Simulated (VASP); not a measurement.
Fe: single point with PBE

Crystal: Fe.

```
CELL_PARAMETERS angstrom
2.41537 0.00000 0.00000
1.20126 2.35867 0.00000
0.00726 -0.00016 4.27309
ATOMIC_POSITIONS crystal
Fe 0.86300 0.77052 0.75000
Fe 0.13700 0.22948 0.25000
```

This isn't the form of Fe at room conditions, which is bcc.

- Program: VASP 6.6.1
- Task: single point
- Functional: PBE
- Potentials or basis: VASP PAW PBE potentials, release 64 (Fe)
- Cutoff: 520 eV
- k mesh: 6 × 6 × 4
- Occupations: gaussian, width 0.1 eV
- Spin: collinear spin, typed start
- Starting moments: [4.0, 4.0] μB

```
Pressure                                              : -2.7 GPa
Largest force                                         : 0.050 eV/Å
Band gap on the k mesh                                : none (metal or under the smearing width)
Net moment                                            : 5.11 μB per cell
Site moments                                          : Fe +2.55 μB
Valence electrons inside the program's atomic spheres : Fe 7.15
```

Forces in eV/Å, atoms in the order of the input:
```
Fe  -0.023  0.044  0.000
Fe   0.023 -0.044  0.000
```

Stress tensor (GPa, compression positive):
```
-3.02 -0.14  0.06
-0.14 -3.56  0.00
 0.06  0.00 -1.46
```

Levels at points of the mesh, in eV from the Fermi level:
Spin up:
```csv
k point,band 7,band 8,band 9,band 10,band 11,band 12,band 13,band 14
"(0.00, 0.00, 0.00)",-1.80,-1.75,-1.28,-1.07,-0.53,-0.39,5.63,18.19
"(0.50, 0.00, 0.00)",-1.76,-0.78,-0.42,-0.39,1.45,4.17,8.82,9.39
"(0.00, 0.50, 0.00)",-2.06,-0.69,-0.63,-0.46,1.47,1.82,9.19,9.80
"(0.50, 0.50, 0.00)",-1.72,-0.76,-0.40,-0.38,1.42,4.25,8.80,9.36
"(0.00, 0.00, 0.50)",-2.01,-2.01,-1.30,-1.30,-0.91,-0.91,13.30,13.30
"(0.50, 0.00, 0.50)",-1.01,-1.01,-0.25,-0.25,2.29,2.31,7.15,7.17
"(0.00, 0.50, 0.50)",-0.58,-0.58,-0.52,-0.52,0.21,0.21,6.26,6.26
"(0.50, 0.50, 0.50)",-1.02,-1.02,-0.24,-0.24,2.36,2.38,7.15,7.17
```
Spin down:
```tsv
k point	band 3	band 4	band 5	band 6	band 7	band 8
(0.00, 0.00, 0.00)	-0.84	-0.80	-0.23	0.31	0.39	0.92
(0.50, 0.00, 0.00)	-2.46	-0.75	-0.09	0.29	0.30	2.07
(0.00, 0.50, 0.00)	-1.91	-1.78	-1.18	-0.65	0.84	2.25
(0.50, 0.50, 0.00)	-2.48	-0.72	-0.13	0.33	0.36	2.08
(0.00, 0.00, 0.50)	-1.00	-1.00	-0.46	-0.46	0.71	0.71
(0.50, 0.00, 0.50)	-1.52	-1.51	0.58	0.58	1.28	1.28
(0.00, 0.50, 0.50)	-1.72	-1.72	0.28	0.28	1.63	1.63
(0.50, 0.50, 0.50)	-1.52	-1.52	0.56	0.56	1.26	1.26
```

Run time: 46 s on 1 thread of AMD EPYC 7R43 64-Core Processor (Zen 3), on a shared host, peak memory 0.14 GiB.

Caveat: the k mesh is coarse (spacing up to 0.49 Å⁻¹), so the values aren't converged.
